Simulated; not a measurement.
MgSe under changes of volume

One of the cells (26.170 Å³/atom); the others are scaled copies at fixed shape and fractional positions:

```xyz
2
Lattice="0.0000 2.9689 2.9689 2.9689 0.0000 2.9689 2.9689 2.9689 0.0000" Properties=species:S:1:pos:R:3 pbc="T T T"
Se    4.4534    4.4534    4.4534
Mg    0.0000    0.0000    0.0000
```

The cell comes from a database or a generator and needn't be the stable form of this composition.

```yaml
Program: an electronic-structure code
Functional: LDA
Potentials_or_basis: all-electron LAPW, scalar-relativistic
Cutoff: 226 eV (chosen from the basis error)
Basis_error_allowed: 0.001 eV/atom
k_mesh: 8 × 8 × 8
Occupations: fermi-dirac, width 0.05 eV
Spin: no spin polarisation
```

```csv
volume (Å³/atom),energy over the lowest point (meV/atom),pressure (GPa),gap on the mesh (eV)
24.600,?,?,?
25.123,0.00,0.4,2.58
25.646,0.44,-0.6,2.49
26.170,4.08,-1.6,2.40
26.693,10.61,-2.4,2.32
27.216,19.76,-3.2,2.24
27.740,31.25,-3.8,2.16
```

**Question.** What does the run at 24.600 Å³/atom give?

**Answer.** Energy over the lowest point 3.13 meV/atom; pressure 1.6 GPa; gap on the mesh 2.67 eV.

Worked out: A Birch-Murnaghan fit of order 3 (a polynomial in V^(-2/3)) to the other rows has its minimum at 25.32 Å³/atom with B0 = V·E''(V) = 51 GPa and B' = 4.1. It gives 3.13 meV/atom at 24.600 Å³/atom, against the run's 3.13, and -dE/dV = 1.5 GPa, against 1.6. A straight line through the other rows of the gap, of slope -4.23 eV per unit of ln V (its deformation potential), extrapolates to 2.67 eV, against the run's 2.67.

Energies are extrapolated to zero smearing.

Spin-orbit coupling on Se is left out.

Timing: 7 timed runs behind this (LDA single point; inputs of 2 atoms) needed 8.1 to 13 s of wall time each (median 9.6 s), on one thread of Intel Xeon at 2.7 GHz. Launch command: `dft run input.yaml --threads 1 --pin off --max-ram 3072MiB --backend cpu --events-out ev --progress --plain --runs-dir out`. The hosts were shared, so the times are rough. The program was a development build.
